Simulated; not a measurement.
# PbS: stiffness from a series of strains

```yaml
crystal:
  lattice:
    - [2.94050, -2.90000, 0.00000]
    - [2.94050, 2.90000, 0.00000]
    - [-1.08005, 0.00000, 11.70929]
  atoms:
    - { symbol: Pb, position: [0.77560, 0.77560, 0.63638] }
    - { symbol: Pb, position: [0.22440, 0.22440, 0.36362] }
    - { symbol: S, position: [0.26840, 0.26840, 0.59860] }
    - { symbol: S, position: [0.73160, 0.73160, 0.40140] }
```

Atom numbers follow the list: Pb1, Pb2, S3, S4.

The cell is COD entry 2106944, as deposited and not checked against the literature; nothing was relaxed.

Spin–orbit coupling is left out, though it moves levels of the heavy atoms by tenths of an eV or more.

Method: DFT, PBE, all-electron LAPW, scalar-relativistic.

The runs use a Γ-centred 7×7×3 k mesh, Fermi–Dirac smearing of 0.01 eV, basis error target 0.5 meV/atom, no spin polarisation.

The strain is applied along the Cartesian axes of the cell as listed (γ is the engineering shear, twice εxy = εyz = εzx). Fractional coordinates are held (clamped ions).

σ is the change of stress from the unstrained cell, whose pressure is 0.27 GPa (positive in compression); in σ tension is positive, so slopes are stress–strain coefficients at that pressure.

Only quantities that a quadratic follows smoothly over the whole series are listed; rougher ones are left out.

| γ | σxy (GPa) | σyz (GPa) |
| --- | --- | --- |
| -0.0300 | -0.34 | -0.16 |
| -0.0200 | -0.23 | -0.11 |
| -0.0100 | -0.12 | -0.05 |
| 0.0000 | 0.00 | 0.00 |
| 0.0100 | 0.12 | 0.06 |
| 0.0300 | 0.35 | 0.17 |

Task: Fit the series and read off the stiffness at zero strain.

Result: Least-squares fits y = p0 + p1 x + p2 x² to the rows give σxy (GPa): p1 = 11.6, p2 = 6; σyz (GPa): p1 = 5.53, p2 = 2.4.

Task: One run, at γ = 0.0200, is withheld. Predict its row.

Result: The fits give 0.23, 0.11; the run gave 0.23, 0.11.

Timing: 7 timed runs behind this (inputs of 4 atoms) took 81 s to 5.1 min of wall time each (median 1.9 min), on one thread of various Arm Neoverse and Intel Xeon processors. Launch command: `dft run input.yaml --threads 1 --pin off --max-ram 4096MiB --backend cpu --events-out ev --progress --plain --runs-dir out`. The hosts were shared, so the times are rough. The program was a development build.
